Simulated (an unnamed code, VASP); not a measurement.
**One calculation of CuO, two programs**

Contents of INCAR:

```
SYSTEM = CuO
PREC = Accurate
ENCUT = 520
EDIFF = 1E-6
ISMEAR = -1
SIGMA = 0.05
LREAL = .False.
LASPH = .True.
NELM = 80
ALGO = Normal
ISIF = 2
LWAVE = .False.
LCHARG = .False.
GGA = PS
NBANDS = 25
```

The input KPOINTS:

```
Automatic mesh
0
Gamma
  9 9 5
  0 0 0
```

The input POSCAR:

```
CuO
1.0
    2.8405840181      0.0000000000      0.0000000000
    0.0385446830      2.8403655272      0.0000000000
    0.0172589332      0.0170118330      5.1063800938
Cu O
2 2
Direct
    0.0000000000      0.5000000000      0.0000000000
    0.5000000000      0.0000000000      0.5000000000
    0.9984239700      0.0016717800      0.7498871000
    0.0015760300      0.9983282200      0.2501129000
```

File input.yaml:

```yaml
crystal:
  lattice:
    - [2.8405840181, 0.0, 0.0]
    - [0.038544683, 2.8403655272, 0.0]
    - [0.0172589332, 0.017011833, 5.1063800938]
  atoms:
    - { symbol: Cu, position: [0.0, 0.5, 0.0] }
    - { symbol: Cu, position: [0.5, 0.0, 0.5] }
    - { symbol: O, position: [0.99842397, 0.00167178, 0.7498871] }
    - { symbol: O, position: [0.00157603, 0.99832822, 0.2501129] }
hamiltonian:
  xc: pbesol
  pseudopotentials: { kind: paw }
kpoints:
  mp_grid: { grid: [9, 9, 5] }
scf:
  occupations: { method: fermi_dirac, width: 0.05 }
output:
  forces: true
  stress: true
  eigenvalues: true
  write_density: true
  write_potential: true
  elf: true
  volumetric_format: npy
```

The cell comes from a database or a generator and needn't be the stable form of this composition.

Alike in both runs: task single point; functional PBEsol; k mesh 9 × 9 × 5; occupations fermi-dirac, width 0.05 eV; no spin polarisation.

|  | VASP | unnamed code |
| --- | --- | --- |
| version | VASP 6.6.1 | unnamed code |
| potentials or method | VASP PAW PBE potentials, release 64 (Cu, O) | unnamed-code PAW |
| plane-wave cutoff (eV) | 520 | 420 |
| valence electrons in the cell | 34 | 50 |

```csv
,VASP,unnamed code,unnamed code less VASP
gap on the k mesh at the Fermi level (eV),none,none,-
pressure (GPa),6.2,5.4,-0.84
largest component of the traceless stress (GPa),0.33,0.69,+0.362
rms of the force components (eV/Å),0.005,0.005,-0.0004
```

Atom by atom the forces differ by 0.001 eV/Å (rms over components). A gap of «none» marks a metal or a gap that the smearing closes. With one functional, cell and mesh, what is left measures potentials, basis and numerics. The two sets of potentials don't hold the same shells in valence.

Caveats: the run has no spin polarisation; semilocal functionals often make such compounds metallic where correlation or magnetic order opens a gap, which also shifts bond lengths; the PAW data sets were made with another functional, which shifts forces and pressure a little (VASP); the pressure holds a Pulay correction of +0.7 GPa for the finite cutoff (unnamed code); the PAW data sets come from PBE, with cores solved anew for the run's functional, which leaves a small shift of forces and pressure (unnamed code).

Cost of the runs:

|  | VASP | unnamed code |
| --- | --- | --- |
| wall time | not given | 11 s |
| run on | 1 core | 1 thread |
| processor | Intel Xeon 6975P-C (Granite Rapids) | Intel Xeon at 2.3 GHz |
| launch command | `mpirun -np 1 vasp_std > vasp.out` | `dft run input.yaml --threads 1 --pin off --max-ram 3584MiB --backend cpu --events-out ev --progress --plain --runs-dir out` |

Each time is that of a single run on a shared host, so it is rough. A run may also have computed things that aren't shown. The unnamed code was a development build.
